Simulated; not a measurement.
This script for an equation of state with a fit of Ge, space group P6_3/mmc with the program through its Python package holds a mistake.

Script `eos.py`:
```python
# -*- coding: utf-8 -*-
"""Bulk modulus of Ge from an E(V) curve."""

import dft as az
from ase.eos import EquationOfState
from ase.units import GPa
import numpy as np

vectors0 = np.array([
    [2.79831, 0.0, 0.0],
    [-1.399155, 2.423408, 0.0],
    [0.0, 0.0, 4.619565],
])
sites = [
    ("Ge", [2 / 3, 1 / 3, 0.062901]),
    ("Ge", [1 / 3, 2 / 3, 0.562901]),
    ("Ge", [2 / 3, 1 / 3, 0.437099]),
    ("Ge", [1 / 3, 2 / 3, 0.937099]),
]


def make_crystal(cell):
    crystal = az.Crystal(lattice=az.Lattice.of(cell))
    for symbol, position in sites:
        crystal = crystal.atom(symbol, position)
    return crystal


def main():
    # uniform scaling of the cell
    volumes, energies = [], []
    for scale in np.linspace(0.9, 1.1, 9):
        cell = vectors0 * scale ** (1 / 3)
        calc = (
            make_crystal(cell).calculation()
            .basis(450)
            .occupations(az.OccupationsMethod.GAUSSIAN)
            .functional("lda")
            .scf(max_iterations=65)
            .kpoints(9, 9, 5)
        )
        data = calc.run(threads=1).report
        volumes.append(abs(np.linalg.det(cell)) / len(sites))
        energies.append(data["free_energy_ev"] / len(sites))
        print(f"V = {volumes[-1]:8.4f} A^3/atom  F = {energies[-1]:.5f} eV/atom")

    eos = EquationOfState(volumes, energies, eos="vinet")
    v0, e0, bulk = eos.fit()
    print(f"V0 = {v0:.4f} A^3/atom, E0 = {e0:.5f} eV/atom, B = {bulk / GPa:.1f} GPa")


if __name__ == "__main__":
    main()
```

`python eos.py` gives:
```text
V =   7.0487 A^3/atom  F = -4198.64096 eV/atom
V =   7.2444 A^3/atom  F = -4199.78949 eV/atom
V =   7.4402 A^3/atom  F = -4200.84954 eV/atom
V =   7.6360 A^3/atom  F = -4201.82949 eV/atom
V =   7.8318 A^3/atom  F = -4202.73681 eV/atom
V =   8.0276 A^3/atom  F = -4203.57831 eV/atom
V =   8.2234 A^3/atom  F = -4204.36014 eV/atom
V =   8.4192 A^3/atom  F = -4205.08727 eV/atom
V =   8.6150 A^3/atom  F = -4205.76403 eV/atom
UserWarning: The minimum volume of your fit is not in your volumes.  You may not have a minimum in your dataset!
V0 = 11.6132 A^3/atom, E0 = -4210.15490 eV/atom, B = 1506.0 GPa
```
(Warnings from the package without file and line.)

No error stopped it. What is wrong with the input all the same?

The fault: the cell is far too small. Mended:

```diff
--- before
+++ after
@@ -9,5 +9,5 @@
 vectors0 = np.array([
-    [2.79831, 0.0, 0.0],
-    [-1.399155, 2.423408, 0.0],
-    [0.0, 0.0, 4.619565],
+    [3.997586, 0.0, 0.0],
+    [-1.998793, 3.462011, 0.0],
+    [0.0, 0.0, 6.599378],
 ])
@@ -39,3 +39,3 @@
             .scf(max_iterations=65)
-            .kpoints(9, 9, 5)
+            .kpoints(7, 7, 4)
         )
```

After the fix:

`python eos.py` gives:
```text
V =  20.5500 A^3/atom  F = -4215.66877 eV/atom
V =  21.1208 A^3/atom  F = -4215.68731 eV/atom
V =  21.6917 A^3/atom  F = -4215.69712 eV/atom
V =  22.2625 A^3/atom  F = -4215.69946 eV/atom
V =  22.8333 A^3/atom  F = -4215.69557 eV/atom
V =  23.4042 A^3/atom  F = -4215.68614 eV/atom
V =  23.9750 A^3/atom  F = -4215.67189 eV/atom
V =  24.5458 A^3/atom  F = -4215.65348 eV/atom
V =  25.1167 A^3/atom  F = -4215.63151 eV/atom
V0 = 22.1831 A^3/atom, E0 = -4215.69961 eV/atom, B = 71.2 GPa
```

Notes:
- Total energies depend on the potentials; only differences at equal settings carry meaning.
- Shape and fractional positions are held along the curve, so the bulk modulus is an upper value where they are free to relax, by a factor of two or more in layered or hydrogen-bonded cells.
- This isn't the structure that Ge takes at ambient conditions.
- Run time: 7.9 s on 1 thread of AMD EPYC 9R45 96-Core Processor (Zen 5), with other jobs on the host, peak memory 0.44 GiB.
